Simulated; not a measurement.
## One structure, 3 elements: NiTe, TePd, TePt

Plane-wave DFT with scalar-relativistic PAW potentials, cutoff 420 eV, Γ-centred meshes chosen by cell and gap, Gaussian smearing with energies taken to zero width. Every cell was relaxed (cell and atoms) in a run of its own, within the symmetry of its start. Functional: PBEsol.

All members share space group P6_3/mmc and the same sites; only the element on one set of sites changes (Ni, Pd, Pt). Members needn't be the stable form of their composition. Energies over the elements, where given, are against the elements' standard states in the same functional (H₂, N₂, O₂ and halogens uncorrected, Hg as a solid). The first member:

Space group P6_3/mmc (No. 194). a = 3.971 Å, b = 3.971 Å, c = 5.182 Å, α = 90.00°, β = 90.00°, γ = 120.00°
```tsv
atom	site	symmetry	x	y	z
Ni	2a	-3m.	0.0000	0.0000	0.0000
Te	2c	-6m2	0.3333	0.6667	0.2500
```

```csv
compound,V (Å³/atom),a (Å),c (Å),energy over elements (eV/atom)
NiTe,17.69,3.971,5.182,-0.223
TePt,21.40,4.223,5.542,-0.206
```

Question: Predict the member with Pd.

Answer: V (Å³/atom) 21.02, a (Å) 4.157, c (Å) 5.618, energy over elements (eV/atom) -0.378. Interpolating linearly in period between Ni and Pt would give 19.54 Å³/atom (7.0 % too small), with -0.214 eV/atom over the elements. Over the whole series the volume grows at each step down the group; all are metallic on the mesh; binding against the elements is strongest for Pd. Pt is hardly larger than Pd here (21.40 against 21.02 Å³/atom), as one expects from the lanthanide contraction and relativistic shrinking of 6s.

Spin-orbit coupling is left out, which matters for the bands of heavy elements. Spin polarisation was left out, and a magnetic state may lie lower.

Run times: 7 timed runs behind this took 1.6 to 93 s of wall time each (median 17 s), on 1 to 4 threads of Arm Neoverse V1 or Arm Neoverse V2 (where recorded). Launch command of the longest: `dft run input.yaml --threads 1 --pin off --max-ram 2560MiB --backend cpu --events-out ev --progress --plain --runs-dir out`. Some hosts were shared with other jobs. The program was a development build.
